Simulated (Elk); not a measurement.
A run of Elk 11.2.3 (patched build):

The input elk.in:

```
tasks
  0
  21

xctype
  100 208 12

rgkmax
  8.0

gmaxvr
  14.0

lmaxapw
  9

lmaxo
  8

nrmtscf
  1.5

nempty
  8

epsengy
  1e-05

maxscl
  120

stype
  3

swidth
  0.001837466

mixtype
  1

beta0
  0.15

metagga
  .true.

plot1d
  6 80
  0.0 0.0 0.0
  0.0 0.5 0.0
  0.5 0.5 0.0
  0.0 0.0 0.0
  0.5 0.5 0.5
  0.0 0.5 0.0

sppath
  './'

avec
  5.51067583773 0.00000000000 0.00000000000
  0.00000000000 5.51067583773 0.00000000000
  0.00000000000 0.00000000000 5.51067583773

atoms
  2
  'Ru.in'
  1
  0.0000000000 0.0000000000 0.0000000000   0.000 0.000 0.000
  'Si.in'
  1
  0.5000000000 0.5000000000 0.5000000000   0.000 0.000 0.000

ngridk
  9 9 9
```

Ru.in

```
 'Ru'                                       : spsymb
 'ruthenium'                                : spname
  -44.0000                                  : spzn
   184239.3393                              : spmass
  0.301511E-06    2.4200    45.0592    600    : rminsp, rmt, rmaxsp, nrmt
  15                                        : nstsp
   1   0   1   2.00000  T                   : nsp, lsp, ksp, occsp, spcore
   2   0   1   2.00000  T
   2   1   1   2.00000  T
   2   1   2   4.00000  T
   3   0   1   2.00000  T
   3   1   1   2.00000  T
   3   1   2   4.00000  T
   3   2   2   4.00000  T
   3   2   3   6.00000  T
   4   0   1   2.00000  F
   4   1   1   2.00000  F
   4   1   2   4.00000  F
   4   2   2   4.00000  F
   4   2   3   3.00000  F
   5   0   1   1.00000  F
   1                                        : apword
    0.1500   0  F                           : apwe0, apwdm, apwve
   0                                        : nlx
   6                                        : nlorb
   0   2                                    : lorbl, lorbord
    0.1500   0  F                           : lorbe0, lorbdm, lorbve
    0.1500   1  F
   1   2                                    : lorbl, lorbord
    0.1500   0  F                           : lorbe0, lorbdm, lorbve
    0.1500   1  F
   2   2                                    : lorbl, lorbord
    0.1500   0  F                           : lorbe0, lorbdm, lorbve
    0.1500   1  F
   0   2                                    : lorbl, lorbord
    0.1500   0  F                           : lorbe0, lorbdm, lorbve
   -2.8048   0  T
   1   2                                    : lorbl, lorbord
    0.1500   0  F                           : lorbe0, lorbdm, lorbve
   -1.6670   0  T
   2   2                                    : lorbl, lorbord
    0.1500   0  F                           : lorbe0, lorbdm, lorbve
   -0.1922   0  T
```

Contents of Si.in:

```
 'Si'                                       : spsymb
 'silicon'                                  : spname
  -14.0000                                  : spzn
   51196.73458                              : spmass
  0.534522E-06    2.0500    46.0261    400    : rminsp, rmt, rmaxsp, nrmt
   7                                        : nstsp
   1   0   1   2.00000  T                   : nsp, lsp, ksp, occsp, spcore
   2   0   1   2.00000  T
   2   1   1   2.00000  T
   2   1   2   4.00000  T
   3   0   1   2.00000  F
   3   1   1   1.00000  F
   3   1   2   1.00000  F
   1                                        : apword
    0.1500   0  F                           : apwe0, apwdm, apwve
   0                                        : nlx
  3    : nlorb
   0   2                                    : lorbl, lorbord
    0.1500   0  F                           : lorbe0, lorbdm, lorbve
    0.1500   1  F
   1   2                                    : lorbl, lorbord
    0.1500   0  F                           : lorbe0, lorbdm, lorbve
    0.1500   1  F
   2   2
    0.3000   0  F
    0.3000   1  F
```

Potentials or basis: APW+lo.

Command:

```console
$ OMP_NUM_THREADS=4 elk
```

Hardware: 4 threads of Intel(R) Xeon(R) Processor @ 2.50GHz (Skylake/Cascade Lake) (shared host).

Q: Estimate the wall time of this run.

A: Run time: 3 min on 4 threads of Intel(R) Xeon(R) Processor @ 2.50GHz (Skylake/Cascade Lake), with other jobs on the host, peak memory 0.24 GiB. Counts: scf iterations 31, k points 35, basis 155.
